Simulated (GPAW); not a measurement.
Crystal: ScAs.

```
As Sc
1.0
     0.00000    2.73200    2.73200
     2.73200    0.00000    2.73200
     2.73200    2.73200    0.00000
As Sc
1 1
Direct
  0.50000 0.50000 0.50000
  0.00000 0.00000 0.00000
```

* Program: GPAW 26.7.0
* Task: relaxation of cell and atoms
* Functional: BLYP
* Potentials or basis: PAW data sets generated in the run's folder for this functional
* Cutoff: 600 eV
* Basis: pw
* k mesh: 8 × 8 × 8
* Occupations: fermi-dirac, width 0.05 eV
* Spin: no spin polarisation

At the start: pressure 4.7 GPa; volume 20.39 Å³/atom.

Task: How do energy, volume and symmetry change on relaxing?

Result: Over 3 steps the energy falls by 16.0 meV/atom and the volume is 21.48 Å³/atom (+5.3 %); space group Fm-3m (No. 225, to 0.05 Å).

Step by step:
| step | energy change (eV) | largest force (eV/Å) | pressure (GPa) | volume (Å³) |
| --- | --- | --- | --- | --- |
| 1 | 0.0000 | 0.0000 | 4.70 | 40.78 |
| 2 | -0.0135 | 0.0000 | 3.50 | 41.31 |
| 3 | -0.0320 | 0.0000 | 0.17 | 42.96 |

Final structure:
```
As Sc
1.0
     0.00000    2.77981    2.77981
     2.77981    0.00000    2.77981
     2.77981    2.77981    0.00000
As Sc
1 1
Cartesian
  2.7798 2.7798 2.7798
  0.0000 0.0000 0.0000
```

Caveat: the real-space grid changes only in steps as the cell moves.

The BLYP cell relaxation behind this (2 atoms in its input) needed 45 s of wall time on one thread of Arm Neoverse V2. The host was shared with other jobs, which can slow a run.
